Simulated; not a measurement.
## SCF questions for MgO

MgO is taken as a measured crystal structure (space group Fm-3m), 2 atoms in the cell. Source: COD entry 9006770; the sample's temperature and pressure aren't taken into account, and it need not be the stable phase.

```
Mg O
1.0
     0.00000    2.14850    2.14850
     2.14850    0.00000    2.14850
     2.14850    2.14850    0.00000
Mg O
1 1
Direct
  0.00000 0.00000 0.00000
  0.50000 0.50000 0.50000
```

Atoms are numbered from 1 in the order listed.

Computed with DFT, PBEsol, PAW, plane waves, scalar-relativistic (development build ahead of 0.2.0).

```yaml
plane_wave_cutoff: 420 eV
k_point_mesh: 8×8×8 (Γ-centred)
occupations: Fermi–Dirac smearing, 0.02 eV
spin: off
```

The starting density is a sum of atomic densities corrected by a trained network, so it is already close to self-consistency.

Gaps of semilocal functionals run low against measured ones.

Default run: converged in 6 iterations, with a gap of 4.08 eV on the k-mesh. The search for lower states is off, and runs that name a mixer don't switch to direct minimisation.

(1) Change to Broyden, β 0.9, history 8, no preconditioner (limit 80 iterations). Does it converge, and to what?

(2) Outcome with Methfessel–Paxton smearing, width 0.5 eV (limit 80 iterations)?

(3) Change to Fermi–Dirac width 0.0005 eV, no switch to direct minimisation (limit 80 iterations). Does it converge, and to what?

Answers

(1) Converged in 6 iterations: the same free energy.

(2) Converged in 5 iterations: free energy unchanged, zero-width estimate unchanged.

(3) Converged in 6 iterations: free energy unchanged, zero-width estimate unchanged.

Run times: 4 timed runs behind this (inputs of 2 atoms) took 0.45 to 0.63 s of wall time each, on 2 threads of Arm Neoverse V1. Launch command: `dft run input.yaml --threads 2 --pin off --max-ram 5120MiB --backend cpu --events-out ev --progress --plain --runs-dir out`. The hosts were shared, so the times are rough.
